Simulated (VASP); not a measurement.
# MoP2 (Cmc2_1) in VASP: notebook, part 2 of 2

VASP 6.6.1. Earlier steps stand in the parts before.

### Step 3. Density of states, PBE

File POSCAR:

```
MoP2
1.0
    1.5816962839     -5.5984783355      0.0000000000
    1.5816962839      5.5984783355      0.0000000000
    0.0000000000      0.0000000000      4.9944228700
Mo P
2 4
Direct
    0.0935250400      0.9064749600      0.9990660400
    0.9064749600      0.0935250400      0.4990660400
    0.7003533300      0.2996466700      0.6957075300
    0.2996466700      0.7003533300      0.1957075300
    0.4308797000      0.5691203000      0.8802274400
    0.5691203000      0.4308797000      0.3802274400
```

File INCAR.step1:

```
SYSTEM = MoP2
ALGO = Fast
EDIFF = 1E-7
ENCUT = 520
GGA = PE
ISIF = 2
ISMEAR = 0
LASPH = .True.
LCHARG = .True.
LMAXMIX = 4
LREAL = .False.
LWAVE = .False.
NELM = 100
PREC = Accurate
SIGMA = 0.02
```

File KPOINTS.step1:

```
k-points
0
Gamma
  9 9 6
  0 0 0
```

File INCAR.step2:

```
SYSTEM = MoP2
ALGO = Fast
EDIFF = 1E-7
ENCUT = 520
GGA = PE
ICHARG = 11
ISIF = 2
ISMEAR = -5
LASPH = .True.
LCHARG = .False.
LMAXMIX = 4
LORBIT = 11
LREAL = .False.
LWAVE = .False.
NEDOS = 1001
NELM = 100
PREC = Accurate
SIGMA = 0.02
```

File KPOINTS.step2:

```
k-points
0
Gamma
  14 14 9
  0 0 0
```

Potentials or basis: VASP PAW PBE potentials, release 64 (Mo_sv, P).

Command:

```
$ cat potpaw_PBE.64/Mo_sv/POTCAR potpaw_PBE.64/P/POTCAR > POTCAR
$ cp INCAR.step1 INCAR
$ cp KPOINTS.step1 KPOINTS
$ mpirun -np 1 vasp_std > vasp.out
$ cp INCAR.step2 INCAR
$ cp KPOINTS.step2 KPOINTS
$ mpirun -np 1 vasp_std > vasp.out
```

Run time: 19 min. Hardware: 1 thread of Intel Xeon Platinum 8375C at 2.90GHz (Ice Lake), shared host; peak memory 0.69 GiB.

It converged, with:

```
Valence electrons inside the program's atomic spheres : Mo 12.58; P 2.48
```

Levels at points of the mesh, in eV from the Fermi level:
```csv
k point,band 20,band 21,band 22,band 23,band 24,band 25,band 26,band 27,band 28
"(0.00, 0.00, 0.00)",-2.29,-2.02,-1.42,-1.07,-0.91,0.33,1.03,1.27,1.82
"(0.50, 0.00, 0.00)",-3.14,-2.62,-2.37,-1.42,0.18,1.10,1.83,2.09,2.63
"(0.50, 0.50, 0.00)",-2.31,-1.57,-1.15,-1.13,-0.64,-0.29,0.58,1.03,2.10
```

States per cell in windows of 1 eV (zero at the Fermi level; states under -8 eV left out):
```
from (eV)  total  Mo1_d  Mo2_d  P3_p  P4_p  P5_p  P6_p
     -8.0   0.09   0.00   0.00  0.01  0.01  0.01  0.01
     -7.0   2.70   0.17   0.17  0.17  0.17  0.21  0.21
     -6.0   3.05   0.28   0.28  0.15  0.15  0.25  0.25
     -5.0   2.85   0.35   0.35  0.16  0.16  0.20  0.20
     -4.0   5.13   0.81   0.81  0.34  0.34  0.31  0.31
     -3.0   4.69   0.83   0.83  0.31  0.31  0.26  0.26
     -2.0   3.33   0.76   0.76  0.18  0.18  0.09  0.09
     -1.0   2.51   0.76   0.76  0.07  0.07  0.05  0.05
      0.0   1.37   0.35   0.35  0.05  0.05  0.05  0.05
      1.0   3.93   1.02   1.02  0.12  0.12  0.15  0.15
      2.0   2.71   0.73   0.73  0.11  0.11  0.07  0.07
      3.0   0.00   0.00   0.00  0.00  0.00  0.00  0.00
      4.0   0.00   0.00   0.00  0.00  0.00  0.00  0.00
      5.0   0.00   0.00   0.00  0.00  0.00  0.00  0.00
```

Caveat: tetrahedron occupations give inexact forces and stress in metals.

### Step 4. Electric field gradients, PBE

File INCAR:

```
ALGO = Fast ; EDIFF = 1E-8
ENCUT = 520 ; GGA = PE
ISIF = 2 ; ISMEAR = 0
LASPH = True ; LCHARG = False
LEFG = True ; LREAL = False
LWAVE = False ; NELM = 100
PREC = Accurate ; SIGMA = 0.02
```

File KPOINTS:

```
k-points
0
Gamma
  9 9 6
```

POSCAR is that of step 3.

Potentials or basis: VASP PAW PBE potentials, release 64 (Mo_sv, P).

Command:

```
$ cat potpaw_PBE.64/Mo_sv/POTCAR potpaw_PBE.64/P/POTCAR > POTCAR
$ mpirun -np 1 vasp_std > vasp.out
```

OUTCAR:

```text
EDIFF = 1E-8
   ENCUT = 520
   GGA = PE
   ISIF = 2
   ISMEAR = 0
   LASPH = True
   LREAL = False
   NELM = 100
   PREC = Accurate

 ion  position               nearest neighbor table
   1  0.094  0.906  0.999-   5 2.48   5 2.48   6 2.49   6 2.49   3 2.50   3 2.50   4 2.51   2 3.26
                             2 3.26
   2  0.906  0.094  0.499-   6 2.48   6 2.48   5 2.49   5 2.49   4 2.50   4 2.50   3 2.51   1 3.26
                             1 3.26
   3  0.700  0.300  0.696-   6 2.15   1 2.50   1 2.50   2 2.51
   4  0.300  0.700  0.196-   5 2.15   2 2.50   2 2.50   1 2.51
   5  0.431  0.569  0.880-   4 2.15   1 2.48   1 2.48   2 2.49   2 2.49   6 2.94   6 2.94
   6  0.569  0.431  0.380-   3 2.15   2 2.48   2 2.48   1 2.49   1 2.49   5 2.94   5 2.94

  LATTYP: Found a base centered orthorhombic cell.
[... 994 lines left out ...]
   5     -10.907     1.315     9.592    -0.000     0.000     6.252
   6     -10.907     1.315     9.592    -0.000     0.000    -6.252
---------------------------------------------------------------------

 Electric field gradients after diagonalization (V/A^2)
 (convention: |V_zz| > |V_xx| > |V_yy|)
----------------------------------------------------------------------
 ion       V_xx      V_yy      V_zz     asymmetry (V_yy - V_xx)/ V_zz
----------------------------------------------------------------------
   1     -55.451    -1.337    56.788       0.953
   2     -55.451    -1.337    56.788       0.953
   3      36.849     5.800   -42.650       0.728
   4      36.849     5.800   -42.650       0.728
   5     -10.907    -2.044    12.951       0.684
   6     -10.907    -2.044    12.951       0.684
----------------------------------------------------------------------

           NMR quadrupolar parameters

 Cq : quadrupolar parameter    Cq=e*Q*V_zz/h
 eta: asymmetry parameters     (V_yy - V_xx)/ V_zz
 Q  : nuclear electric quadrupole moment in mb (millibarn)
----------------------------------------------------------------------
 ion       Cq(MHz)       eta       Q (mb)
----------------------------------------------------------------------
   1       0.137       0.953       1.000
   2       0.137       0.953       1.000
   3      -0.103       0.728       1.000
   4      -0.103       0.728       1.000
   5       0.031       0.684       1.000
   6       0.031       0.684       1.000
----------------------------------------------------------------------
```

stdout:

```text
POSCAR found type information on POSCAR MoP
 POSCAR found :  2 types and       6 ions
 scaLAPACK will be used
 LDA part: xc-table for (Slater+PW92), standard interpolation
 POSCAR, INCAR and KPOINTS ok, starting setup
 FFT: planning ... GRIDC
 FFT: planning ... GRID_SOFT
 FFT: planning ... GRID
 WAVECAR not read
 entering main loop
ion   1

ion   2

ion   3

ion   4

ion   5

ion   6
```

Run time: 9.1 min. Hardware: 1 thread of Intel Xeon Platinum 8375C at 2.90GHz (Ice Lake), shared host; peak memory 0.42 GiB.

Results:

- Free energy: -46.6241 eV
- Pressure: 1.3 GPa
- Largest force: 0.290 eV/Å
- Band gap on the k mesh: none (metal or under the smearing width)

Forces on the atoms (eV/Å):
```
Mo   0.000  0.018 -0.021
Mo   0.000 -0.018 -0.021
P    0.000 -0.274  0.096
P    0.000  0.274  0.096
P    0.000 -0.020 -0.075
P    0.000  0.020 -0.075
```

Electric field gradients, principal values (V/Å²):
```csv
atom,Vxx,Vyy,Vzz
1 Mo,-1.337,-55.451,56.788
2 Mo,-1.337,-55.451,56.788
3 P,5.800,36.849,-42.650
4 P,5.800,36.849,-42.650
5 P,-2.044,-10.907,12.951
6 P,-2.044,-10.907,12.951
```

### Step 5. Core levels, PBE

File INCAR:

```
ALGO = Normal
EDIFF = 1E-7
ENCUT = 520
GGA = PE
ICORELEVEL = 1
ISIF = 2
ISMEAR = 0
LASPH = True
LCHARG = False
LREAL = False
LWAVE = False
NELM = 80
PREC = Accurate
SIGMA = 0.02
```

KPOINTS is that of step 4.

POSCAR is that of step 4.

Potentials or basis: VASP PAW PBE potentials, release 64 (Mo_sv, P).

Command:

```
$ cat potpaw_PBE.64/Mo_sv/POTCAR potpaw_PBE.64/P/POTCAR > POTCAR
$ mpirun -np 1 vasp_std > vasp.out
```

OUTCAR:

```text
EDIFF = 1E-7
   ENCUT = 520
   GGA = PE
   ISIF = 2
   ISMEAR = 0
   LASPH = True
   LREAL = False
   NELM = 80
   PREC = Accurate

 ion  position               nearest neighbor table
   1  0.094  0.906  0.999-   5 2.48   5 2.48   6 2.49   6 2.49   3 2.50   3 2.50   4 2.51   2 3.26
                             2 3.26
   2  0.906  0.094  0.499-   6 2.48   6 2.48   5 2.49   5 2.49   4 2.50   4 2.50   3 2.51   1 3.26
                             1 3.26
[... 508 lines left out ...]
  -------------------------------------------------------------------------------------
  Total        0.2745353      0.9501731      0.8890826      0.0000000      0.0000000      0.0000000
  in kB        4.9727927     17.2109534     16.1043913      0.0000000      0.0000000      0.0000000
  external PRESSURE =      12.7627125 kB  Pullay stress =       0.0000000 kB

 VOLUME and BASIS-vectors are now :
 -----------------------------------------------------------------------------
  energy-cutoff  :      520.00
  volume of cell :       88.45
      direct lattice vectors                 reciprocal lattice vectors
     1.581696284 -5.598478336  0.000000000     0.316116315 -0.089309982  0.000000000
     1.581696284  5.598478336  0.000000000     0.316116315  0.089309982  0.000000000
     0.000000000  0.000000000  4.994422870     0.000000000  0.000000000  0.200223334

 POSITION                                       TOTAL-FORCE (eV/Angst)
 -----------------------------------------------------------------------------------
      1.58170      4.55128      4.98976         0.000000      0.017657     -0.020971
      1.58170     -4.55128      2.49255         0.000000     -0.017657     -0.020971
      1.58170     -2.24335      3.47466         0.000000     -0.273948      0.096513
      1.58170      2.24335      0.97745         0.000000      0.273948      0.096513
      1.58170      0.77394      4.39623         0.000000     -0.019588     -0.075542
      1.58170     -0.77394      1.89902         0.000000      0.019588     -0.075542
 -----------------------------------------------------------------------------------
    total drift:                               -0.000000     -0.000000      0.000181

  FREE ENERGIE OF THE ION-ELECTRON SYSTEM (eV)
  ---------------------------------------------------
  free  energy   TOTEN  =       -46.6240516954 eV

  energy  without entropy=      -46.6237419266  energy(sigma->0) =      -46.62389681
```

Wall time 4.9 min (1 thread of Intel Xeon Platinum 8375C at 2.90GHz (Ice Lake), shared host); peak memory 0.4 GiB.

Results:

| Item | Value |
| --- | --- |
| Free energy | -46.6241 eV |
| Pressure | 1.3 GPa |
| Largest force | 0.290 eV/Å |
| Band gap on the k mesh | none (metal or under the smearing width) |

Forces on the atoms (eV/Å):
```
Mo   0.000  0.018 -0.021
Mo   0.000 -0.018 -0.021
P    0.000 -0.274  0.097
P    0.000  0.274  0.097
P    0.000 -0.020 -0.076
P    0.000  0.020 -0.076
```

Stress tensor (GPa, compression positive):
```
0.50 0.00 0.00
0.00 1.72 0.00
0.00 0.00 1.61
```

Core levels (eV, on the scale of the bands):
```
atom                                                                levels
1 Mo  1s -19805.2, 2s -2785.4, 2p -2488.4, 3s -462.6, 3p -365.3, 3d -207.1
2 Mo  1s -19805.2, 2s -2785.4, 2p -2488.4, 3s -462.6, 3p -365.3, 3d -207.1
 3 P                                      1s -2068.1, 2s -158.1, 2p -108.6
 4 P                                      1s -2068.1, 2s -158.1, 2p -108.6
 5 P                                      1s -2068.4, 2s -158.5, 2p -108.9
 6 P                                      1s -2068.4, 2s -158.5, 2p -108.9
```

### Step 6. Overview

| task | k mesh for the DOS | occupations for the DOS | gap on the mesh (eV) | pressure (GPa) | largest force (eV/Å) |
| --- | --- | --- | --- | --- | --- |
| optical spectrum | - | - | none | 1.3 | 0.29 |
| density of states | 14 × 14 × 9 | tetrahedron | - | - | - |
| electric field gradients | - | - | none | 1.3 | 0.29 |
| core levels | - | - | none | 1.3 | 0.29 |

Alike in all rows: level PBE; potentials or basis VASP PAW PBE potentials, release 64 (Mo_sv, P); no spin polarisation; cell as given; k mesh 9 × 9 × 6; cutoff (eV) 520; smearing gaussian 0.02 eV.

Every run on the cell as given and a fine mesh finds a metal.

Caveats: spectra need much finer meshes, so this one isn't converged (some runs); independent-particle spectra lack excitons (some runs); the intraband (Drude) part of a metal's response may be missing (some runs); tetrahedron occupations give inexact forces and stress in metals (some runs).

Absolute energies hang on the potentials; compare differences alone.
